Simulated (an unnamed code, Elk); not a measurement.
**CsCl: near-edge spectrum at the Cl L2,3 edge**

```
Cs Cl
1.0
     0.00000    3.51000    3.51000
     3.51000    0.00000    3.51000
     3.51000    3.51000    0.00000
Cs Cl
1 1
Direct
  0.00000 0.00000 0.00000
  0.50000 0.50000 0.50000
```

Atoms are numbered in the order listed.

The cell is COD entry 9008620, as deposited and not checked against the literature; nothing was relaxed.

The calculation used DFT, PBE, all-electron APW+lo, Dirac cores, scalar-relativistic bands with second-variational spin-orbit coupling in Elk 11.2.3 with local patches.

The runs use a Γ-centred 7×7×7 k mesh, Fermi–Dirac smearing of 0.272 eV, R·Kmax = 8 on the mean sphere radius, lmax = 10, no spin polarisation; Elk's stock basis has no local orbital for empty d or f shells, so empty levels can lie too high; the unnamed code's LAPW agrees with Elk's plain run of this crystal within 0.15 eV in the gap (where the two part, Elk's levels and gaps are left out); Elk's second-variational spin–orbit coupling lacks p1/2 local orbitals, so p splittings of heavy atoms come out low, by 10 to 20 %.

The Cl 2p shell is put among the bands by a local orbital, and Im ε is summed over dipole transitions between independent particles: no core hole and no many-body shifts, Lorentzian width 0.27 eV, then smoothed by a Gaussian of σ = 0.45 eV. The mean is that of the xx, yy and zz components. Energies count from the threshold (the core level to the lowest empty state), 186 eV on the Kohn–Sham scale; measured edges lie higher. Transitions from the deeper spin–orbit partner start 1.7 eV higher, and overlap the range shown. Heights depend on the basis. Peak positions grow less certain, by 1 to 2 eV, past some 12 eV over an onset, and fine ripples come from the finite k mesh.

Intensity scaled to 100 at the maximum of the mean:

```json
{"E − threshold (eV)": "-1.5", "mean": "3"}
{"E − threshold (eV)": "-0.7", "mean": "4"}
{"E − threshold (eV)": "0.0", "mean": "6"}
{"E − threshold (eV)": "0.7", "mean": "13"}
{"E − threshold (eV)": "1.4", "mean": "22"}
{"E − threshold (eV)": "2.2", "mean": "31"}
{"E − threshold (eV)": "2.9", "mean": "39"}
{"E − threshold (eV)": "3.6", "mean": "44"}
{"E − threshold (eV)": "4.3", "mean": "42"}
{"E − threshold (eV)": "5.0", "mean": "40"}
{"E − threshold (eV)": "5.8", "mean": "34"}
{"E − threshold (eV)": "6.5", "mean": "38"}
{"E − threshold (eV)": "7.2", "mean": "45"}
{"E − threshold (eV)": "7.9", "mean": "62"}
{"E − threshold (eV)": "8.7", "mean": "85"}
{"E − threshold (eV)": "9.4", "mean": "100"}
{"E − threshold (eV)": "10.1", "mean": "91"}
{"E − threshold (eV)": "10.8", "mean": "82"}
{"E − threshold (eV)": "11.5", "mean": "72"}
{"E − threshold (eV)": "12.3", "mean": "60"}
{"E − threshold (eV)": "13.0", "mean": "57"}
{"E − threshold (eV)": "13.7", "mean": "55"}
{"E − threshold (eV)": "14.4", "mean": "64"}
{"E − threshold (eV)": "15.2", "mean": "75"}
{"E − threshold (eV)": "15.9", "mean": "82"}
{"E − threshold (eV)": "16.6", "mean": "91"}
{"E − threshold (eV)": "17.3", "mean": "85"}
```

Question: List the distinct peaks of the mean spectrum (prominence of 5 units or more within this range), on the full energy grid.

Answer: 3.6 eV (44), 9.4 eV (100), 16.7 eV (92).

Wall-clock times with 2 atoms in the input: unnamed code, 5.9 s, on one thread (processor not recorded). The unnamed code was a development build.
